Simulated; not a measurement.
Al₃NO₃ (R-3m) from a database structure, relaxed with r2SCAN: space group R-3m (No. 166), trigonal; conventional cell a = 5.617 Å, c = 13.953 Å, 9.08 Å³ an atom. Around Al lie 1 N at 1.81 Å and 3 O at 1.84 Å; around Al lie 6 O at 1.92 Å; around Al lie 2 N at 1.90 Å and 4 O at 1.97 Å; around N lie 4 Al at 1.81–1.90 Å; around O lie 4 Al at 1.84–1.97 Å. The primitive cell holds 14 atoms in 127.07 Å³. (Simulation; spin polarisation is off.)

Computed values: HSE06 (4×4×4) gives a least gap of 5.86 eV, direct. PBEsol's static dielectric constant, on its own cell and averaged over directions, is 10.6.

(1) What is the density?

(2) At what wavelength does absorption set in by HSE06, excitons left aside?

(3) As a gate dielectric 3 nm thick, what equivalent oxide thickness and capacitance would it have, with 3.9 for amorphous SiO₂?

## Answers

(1) The cell holds 6 Al, 2 N, 6 O: M = 6×26.982 + 2×14.007 + 6×15.999 = 285.90 u in V = 127.07 Å³. ρ = 1.66054 × M/V = 1.66054 × 285.90/127.07 = 3.736 g/cm³, for the static r2SCAN lattice.

(2) λ = 1239.84 eV nm/E: 212 nm for the least gap. That lies in the ultraviolet, so by this gap the crystal is transparent to visible light.

(3) EOT = t × 3.9/κ = 3 × 3.9/10.6 = 1.10 nm; C/A = ε₀κ/t = 8.854 × 10.6/3 = 31.3 fF/µm². This takes the ideal crystal's mean κ, without interface layers.

The meshes of the hybrids are coarse, so their gaps aren't converged to the digits shown.

For a response run the program warns that the ground state's bands aren't all converged, so ε∞ carries an extra error.

Wall times: PBE band structure (14 atoms), 6.7 s; PBE relaxation (14 atoms), 9.8 s; PBEsol relaxation (14 atoms), 13 s; r2SCAN relaxation (14 atoms), 15 s; PBEsol phonon run, 36 s; HSE06 single point (14 atoms), 51 s. They ran on one NVIDIA H100 GPU, with 2 threads of AMD EPYC 7R13 (Zen 3). This isn't a like-for-like benchmark. The hosts were shared, and the program was a development build.
